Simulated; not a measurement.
**HfN: the effect of functional**

The system is HfN.

```xyz
2
Lattice="0.0000 2.2857 2.2857 2.2857 0.0000 2.2857 2.2857 2.2857 0.0000" Properties=species:S:1:pos:R:3 pbc="T T T"
Hf    0.0000    0.0000    0.0000
N     2.2857    2.2857    2.2857
```

The cell isn't the ideal one: volume scaled by 1.04.

Alike in all runs:

- Program: an electronic-structure code
- Task: single point
- Potentials or basis: all-electron LAPW, scalar-relativistic
- Basis error allowed: 0.001 eV/atom
- k mesh: 10 × 10 × 10
- Occupations: fermi-dirac, width 0.05 eV
- Spin: no spin polarisation

One run gave: pressure -8.0 GPa. Which functional did it use?
A. PBEsol
B. LDA
C. r2SCAN

C.

```tsv
functional	cutoff	pressure (GPa)
LDA	333 eV (chosen from the basis error)	-17.8
PBEsol	333 eV (chosen from the basis error)	-11.8
r2SCAN	334 eV (chosen from the basis error)	-8.0
```

Time and hardware: 3 timed runs behind this (inputs of 2 atoms) needed 11 to 13 s of wall time each, on one thread of AMD EPYC 7R13 (Zen 3). The hosts were shared with other jobs. The program was a development build.
